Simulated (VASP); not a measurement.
# HfCo (Pm-3m) in VASP: convergence with k mesh

Aim: find how far k mesh must go before the results for HfCo settle, at r2SCAN. This setting moves, with any that are tied to it; all else stays.

Program: VASP 6.6.1. These are calculated values, not measurements. Logs are shortened: lines on timing, memory, paths and dates and some standing lists are left out, and cuts for length are marked.

### 1 The structure

The structure is cubic, space group Pm-3m (No. 221). Conventional cell: a = 3.164 Å, b = 3.164 Å, c = 3.164 Å, α = 90.00°, β = 90.00°, γ = 90.00°. Hf (site symmetry m-3m) has 8 Co at 2.74 Å as nearest neighbours. Co (site symmetry m-3m) is surrounded by 8 Hf at 2.74 Å.

### 2 With k mesh 2 × 2 × 2

File INCAR:

```
SYSTEM = HfCo
ALGO = Normal ; EDIFF = 1E-6
ENCUT = 500 ; ISIF = 2
ISMEAR = 1 ; ISPIN = 2
LASPH = .TRUE. ; LCHARG = .FALSE.
LMAXMIX = 4 ; LMIXTAU = .TRUE.
LORBIT = 11 ; LREAL = .FALSE.
LWAVE = .FALSE. ; MAGMOM = 0 2
METAGGA = R2SCAN ; NELM = 150
PREC = Accurate ; SIGMA = 0.1
```

File KPOINTS:

```
k-points
0
G
  2 2 2
  0 0 0
```

File POSCAR:

```
HfCo
1.0
    3.1640000000      0.0000000000      0.0000000000
    0.0000000000      3.1640000000      0.0000000000
    0.0000000000      0.0000000000      3.1640000000
Hf Co
1 1
Direct
    0.5000000000      0.5000000000      0.5000000000
    0.0000000000      0.0000000000      0.0000000000
```

Potentials or basis: VASP PAW PBE potentials, release 64 (Hf, Co).

Command:

```sh
$ cat potpaw_PBE.64/Hf/POTCAR potpaw_PBE.64/Co/POTCAR > POTCAR
$ mpirun -np 1 vasp_std > vasp.out
```

It took 13 s on 1 thread of Intel Xeon 6975P-C (Granite Rapids), shared host; peak memory 0.15 GiB.

Results:

- Free energy: -58.7906 eV
- Pressure: -5.3 GPa
- Band gap on the k mesh: none (metal or under the smearing width)
- Net moment: 1.00 μB per cell
- Site moments: Hf -0.29; Co +1.45 μB
- Valence electrons inside the program's atomic spheres: Hf 3.30; Co 8.24

### 3 With k mesh 3 × 3 × 3

INCAR is that of step 2.

File KPOINTS:

```
k-points
0
G
  3 3 3
  0 0 0
```

POSCAR is that of step 2.

Potentials or basis: VASP PAW PBE potentials, release 64 (Hf, Co).

Command:

```sh
$ cat potpaw_PBE.64/Hf/POTCAR potpaw_PBE.64/Co/POTCAR > POTCAR
$ mpirun -np 1 vasp_std > vasp.out
```

Run time: 13 s. Hardware: 1 thread of Intel Xeon 6975P-C (Granite Rapids), shared host; peak memory 0.15 GiB.

Results:

```
Free energy                                           : -59.1304 eV
Pressure                                              : -3.1 GPa
Band gap on the k mesh                                : none (metal or under the smearing width)
Net moment                                            : 1.00 μB per cell
Site moments                                          : Hf -0.26; Co +1.36 μB
Valence electrons inside the program's atomic spheres : Hf 3.21; Co 8.27
```

### 4 With k mesh 4 × 4 × 4

INCAR is that of step 3.

File KPOINTS:

```
k-points
0
G
  4 4 4
  0 0 0
```

POSCAR is that of step 3.

Command:

```sh
$ cat potpaw_PBE.64/Hf/POTCAR potpaw_PBE.64/Co/POTCAR > POTCAR
$ mpirun -np 1 vasp_std > vasp.out
```

Wall time 16 s (1 thread of Intel Xeon 6975P-C (Granite Rapids), shared host); peak memory 0.15 GiB.

Results:

```yaml
Free_energy: -59.2765 eV
Pressure: -4.0 GPa
Band_gap_on_the_k_mesh: none (metal or under the smearing width)
Net_moment: 1.09 μB per cell
Site_moments: Hf -0.23; Co +1.41 μB
Valence_electrons_inside_the_program's_atomic_spheres: Hf 3.22; Co 8.26
```

### 5 With k mesh 5 × 5 × 5

INCAR is that of step 4.

File KPOINTS:

```
k-points
0
G
  5 5 5
  0 0 0
```

POSCAR is that of step 4.

Command:

```sh
$ cat potpaw_PBE.64/Hf/POTCAR potpaw_PBE.64/Co/POTCAR > POTCAR
$ mpirun -np 1 vasp_std > vasp.out
```

Wall time 15 s (1 thread of Intel Xeon 6975P-C (Granite Rapids), shared host); peak memory 0.16 GiB.

Results:

| Quantity | Value |
| --- | --- |
| Free energy | -59.2615 eV |
| Pressure | -1.4 GPa |
| Band gap on the k mesh | none (metal or under the smearing width) |
| Net moment | 1.00 μB per cell |
| Site moments | Hf -0.34; Co +1.43 μB |
| Valence electrons inside the program's atomic spheres | Hf 3.20; Co 8.27 |

### 6 With k mesh 6 × 6 × 6

INCAR is that of step 5.

File KPOINTS:

```
k-points
0
G
  6 6 6
  0 0 0
```

POSCAR is that of step 5.

Potentials or basis: VASP PAW PBE potentials, release 64 (Hf, Co).

Command:

```sh
$ cat potpaw_PBE.64/Hf/POTCAR potpaw_PBE.64/Co/POTCAR > POTCAR
$ mpirun -np 1 vasp_std > vasp.out
```

Run time: 23 s. Hardware: 1 thread of Intel Xeon 6975P-C (Granite Rapids), shared host; peak memory 0.16 GiB.

What came out:

| Quantity | Value |
| --- | --- |
| Free energy | -59.2407 eV |
| Pressure | -1.5 GPa |
| Band gap on the k mesh | none (metal or under the smearing width) |
| Net moment | 1.03 μB per cell |
| Site moments | Hf -0.32; Co +1.44 μB |
| Valence electrons inside the program's atomic spheres | Hf 3.20; Co 8.26 |

### 7 With k mesh 8 × 8 × 8

INCAR is that of step 6.

File KPOINTS:

```
k-points
0
G
  8 8 8
  0 0 0
```

POSCAR is that of step 6.

Command:

```sh
$ cat potpaw_PBE.64/Hf/POTCAR potpaw_PBE.64/Co/POTCAR > POTCAR
$ mpirun -np 1 vasp_std > vasp.out
```

It took 34 s on 1 thread of Intel Xeon 6975P-C (Granite Rapids), shared host; peak memory 0.16 GiB.

What came out:

```yaml
Free_energy: -59.2542 eV
Pressure: -2.0 GPa
Band_gap_on_the_k_mesh: none (metal or under the smearing width)
Net_moment: 0.97 μB per cell
Site_moments: Hf -0.35; Co +1.42 μB
Valence_electrons_inside_the_program's_atomic_spheres: Hf 3.20; Co 8.26
```

### 8 With k mesh 10 × 10 × 10

INCAR is that of step 7.

File KPOINTS:

```
k-points
0
G
  10 10 10
  0 0 0
```

POSCAR is that of step 7.

Command:

```sh
$ cat potpaw_PBE.64/Hf/POTCAR potpaw_PBE.64/Co/POTCAR > POTCAR
$ mpirun -np 1 vasp_std > vasp.out
```

Wall time 46 s (1 thread of Intel Xeon 6975P-C (Granite Rapids), shared host); peak memory 0.18 GiB.

Results:

```yaml
Free_energy: -59.2341 eV
Pressure: -1.6 GPa
Band_gap_on_the_k_mesh: none (metal or under the smearing width)
Net_moment: 0.96 μB per cell
Site_moments: Hf -0.36; Co +1.42 μB
Valence_electrons_inside_the_program's_atomic_spheres: Hf 3.20; Co 8.26
```

### 9 With k mesh 12 × 12 × 12

INCAR is that of step 8.

File KPOINTS:

```
k-points
0
G
  12 12 12
  0 0 0
```

POSCAR is that of step 8.

Potentials or basis: VASP PAW PBE potentials, release 64 (Hf, Co).

Command:

```sh
$ cat potpaw_PBE.64/Hf/POTCAR potpaw_PBE.64/Co/POTCAR > POTCAR
$ mpirun -np 1 vasp_std > vasp.out
```

Wall time 64 s (1 thread of Intel Xeon 6975P-C (Granite Rapids), shared host); peak memory 0.2 GiB.

What came out:

```yaml
Free_energy: -59.2430 eV
Pressure: -1.7 GPa
Band_gap_on_the_k_mesh: none (metal or under the smearing width)
Net_moment: 0.98 μB per cell
Site_moments: Hf -0.35; Co +1.43 μB
Valence_electrons_inside_the_program's_atomic_spheres: Hf 3.20; Co 8.26
```

### 10 With k mesh 14 × 14 × 14

INCAR is that of step 9.

File KPOINTS:

```
k-points
0
G
  14 14 14
  0 0 0
```

POSCAR is that of step 9.

Potentials or basis: VASP PAW PBE potentials, release 64 (Hf, Co).

Command:

```sh
$ cat potpaw_PBE.64/Hf/POTCAR potpaw_PBE.64/Co/POTCAR > POTCAR
$ mpirun -np 1 vasp_std > vasp.out
```

OUTCAR:

```text
SYSTEM = HfCo
   EDIFF = 1E-6
   ENCUT = 500
   ISIF = 2
   ISMEAR = 1
   ISPIN = 2
   LASPH = .TRUE.
   LORBIT = 11
   LREAL = .FALSE.
   METAGGA = R2SCAN
   NELM = 150
   PREC = Accurate

 ion  position               nearest neighbor table
   1  0.500  0.500  0.500-   2 2.74   2 2.74   2 2.74   2 2.74   2 2.74   2 2.74   2 2.74   2 2.74

   2  0.000  0.000  0.000-   1 2.74   1 2.74   1 2.74   1 2.74   1 2.74   1 2.74   1 2.74   1 2.74

  LATTYP: Found a simple cubic cell.
 ALAT       =     3.1640000000

  Lattice vectors:

 A1 = (   3.1640000000,   0.0000000000,   0.0000000000)
 A2 = (   0.0000000000,   3.1640000000,   0.0000000000)
 A3 = (   0.0000000000,   0.0000000000,   3.1640000000)

Analysis of symmetry for initial positions (statically):
=====================================================================
 Subroutine PRICEL returns:
 Original cell was already a primitive cell.

 Routine SETGRP: Setting up the symmetry group for a
 simple cubic supercell.

 Subroutine GETGRP returns: Found 48 space group operations
 (whereof 48 operations were pure point group operations)
 out of a pool of 48 trial point group operations.

The static configuration has the point symmetry O_h .

Analysis of symmetry for dynamics (positions and initial velocities):
=====================================================================
 Subroutine PRICEL returns:
 Original cell was already a primitive cell.

 Routine SETGRP: Setting up the symmetry group for a
[... 524 lines left out ...]
      4       5.8402      1.00000
      5       5.8408      1.00000
      6       5.8408      1.00000
      7       9.3645      0.00000
      8       9.3647      0.00000
      9      12.7497      0.00000
     10      12.7497      0.00000
     11      12.7498      0.00000
[... 310 lines left out ...]
  band No.  band energies     occupation
      1       1.5998      1.00000
      2       4.0892      1.00000
      3       5.3703      1.00000
      4       5.4943      1.00000
      5       5.7625      1.00000
      6       5.8549      1.00000
      7       8.1816     -0.00000
      8       8.5053     -0.00000
      9       9.4024      0.00000
     10      10.0272      0.00000
     11      11.9795      0.00000

 [... further k-points ...]

------------------------ aborting loop because EDIFF is reached ----------------------------------------

  FORCE on cell =-STRESS in cart. coord.  units (eV):
  Direction    XX          YY          ZZ          XY          YZ          ZX
  --------------------------------------------------------------------------------------
  -------------------------------------------------------------------------------------
  Total       -0.3880469     -0.3880469     -0.3880469      0.0000000      0.0000000      0.0000000
  in kB      -19.6284208    -19.6284208    -19.6284208      0.0000000      0.0000000      0.0000000
  external PRESSURE =     -19.6284208 kB  Pullay stress =       0.0000000 kB

 VOLUME and BASIS-vectors are now :
 -----------------------------------------------------------------------------
  energy-cutoff  :      500.00
  volume of cell :       31.67
      direct lattice vectors                 reciprocal lattice vectors
     3.164000000  0.000000000  0.000000000     0.316055626  0.000000000  0.000000000
     0.000000000  3.164000000  0.000000000     0.000000000  0.316055626  0.000000000
     0.000000000  0.000000000  3.164000000     0.000000000  0.000000000  0.316055626

 POSITION                                       TOTAL-FORCE (eV/Angst)
 -----------------------------------------------------------------------------------
      1.58200      1.58200      1.58200         0.000000      0.000000      0.000000
      0.00000      0.00000      0.00000         0.000000      0.000000      0.000000
 -----------------------------------------------------------------------------------
    total drift:                                0.000000      0.000000      0.000000

  FREE ENERGIE OF THE ION-ELECTRON SYSTEM (eV)
  ---------------------------------------------------
  free  energy   TOTEN  =       -59.2404519590 eV

  energy  without entropy=      -59.2399744952  energy(sigma->0) =      -59.24029280

 total charge

# of ion       s       p       d       tot
------------------------------------------
    1        0.571   0.643   1.988   3.202
    2        0.537   0.483   7.242   8.263
--------------------------------------------------
tot          1.108   1.126   9.230  11.464

 magnetization (x)

# of ion       s       p       d       tot
------------------------------------------
    1       -0.018  -0.088  -0.248  -0.354
    2        0.048  -0.023   1.378   1.403
--------------------------------------------------
tot          0.030  -0.110   1.130   1.050
```

OSZICAR:

```text
N       E                     dE             d eps       ncg     rms          rms(c)
DAV:   1     0.136211575861E+01    0.13621E+01   -0.54726E+03  5288   0.114E+03
DAV:   2    -0.581256050210E+02   -0.59488E+02   -0.56160E+02  5512   0.204E+02
DAV:   3    -0.612508444821E+02   -0.31252E+01   -0.29412E+01  6420   0.519E+01
DAV:   4    -0.613507271074E+02   -0.99883E-01   -0.99392E-01  6277   0.909E+00
DAV:   5    -0.613536648453E+02   -0.29377E-02   -0.29366E-02  6602   0.159E+00    0.172E+01
DAV:   6    -0.690489537972E+02   -0.76953E+01   -0.96122E+01  5904   0.170E+02    0.295E+01
DAV:   7    -0.594040785641E+02    0.96449E+01   -0.29404E+01  6054   0.853E+01    0.654E+00
DAV:   8    -0.592730381880E+02    0.13104E+00   -0.41584E+00  7922   0.231E+01    0.464E+00
DAV:   9    -0.592175913019E+02    0.55447E-01   -0.45639E-01  5902   0.109E+01    0.182E+00
DAV:  10    -0.592300838343E+02   -0.12493E-01   -0.10633E-01  7152   0.533E+00    0.735E-01
DAV:  11    -0.592387338487E+02   -0.86500E-02   -0.48541E-02  7726   0.255E+00    0.376E-01
DAV:  12    -0.592401652859E+02   -0.14314E-02   -0.12768E-02  6990   0.121E+00    0.167E-01
DAV:  13    -0.592404049077E+02   -0.23962E-03   -0.76719E-04  6491   0.388E-01    0.908E-02
DAV:  14    -0.592404483707E+02   -0.43463E-04   -0.10153E-04  6636   0.147E-01    0.382E-02
DAV:  15    -0.592404524446E+02   -0.40738E-05   -0.49857E-05  6891   0.783E-02    0.125E-02
DAV:  16    -0.592404519590E+02    0.48559E-06   -0.61970E-06  5632   0.253E-02
   1 F= -.59240452E+02 E0= -.59240293E+02  d E =-.477464E-03  mag=     0.9489
```

Run time: 86 s. Hardware: 1 thread of Intel Xeon 6975P-C (Granite Rapids), shared host; peak memory 0.22 GiB.

What came out:

```
Free energy                                           : -59.2405 eV
Pressure                                              : -2.0 GPa
Band gap on the k mesh                                : none (metal or under the smearing width)
Net moment                                            : 0.95 μB per cell
Site moments                                          : Hf -0.35; Co +1.40 μB
Valence electrons inside the program's atomic spheres : Hf 3.20; Co 8.26
```

### 11 Result

```tsv
k mesh	energy less the tightest run, at zero smearing (meV/atom)	pressure (GPa)	largest site moment (μB)	SCF cycles	CPU time (s)	peak memory (GiB)
2 × 2 × 2	226.62	-5.34	1.45	17	12	0.15
3 × 3 × 3	55.90	-3.11	1.36	16	12	0.15
4 × 4 × 4	-18.17	-4.01	1.41	17	15	0.15
5 × 5 × 5	-10.53	-1.39	1.43	16	15	0.16
6 × 6 × 6	-0.27	-1.47	1.44	16	23	0.16
8 × 8 × 8	-6.91	-2.01	1.42	17	33	0.16
10 × 10 × 10	3.20	-1.63	1.42	17	46	0.18
12 × 12 × 12	-1.36	-1.72	1.43	17	64	0.2
14 × 14 × 14	0.00	-1.96	1.40	16	86	0.22
```

Not settled before the last step: the energy (to 1 meV/atom), the pressure (to 0.1 GPa), the largest site moment (to 0.02 μB). Meshes of other sizes hit other points, so gaps and Fermi surfaces needn't settle smoothly. The tightest run that finished is the yardstick and may itself not be fully converged.

Caveats: the PAW data sets were made with another functional, which shifts forces and pressure a little.
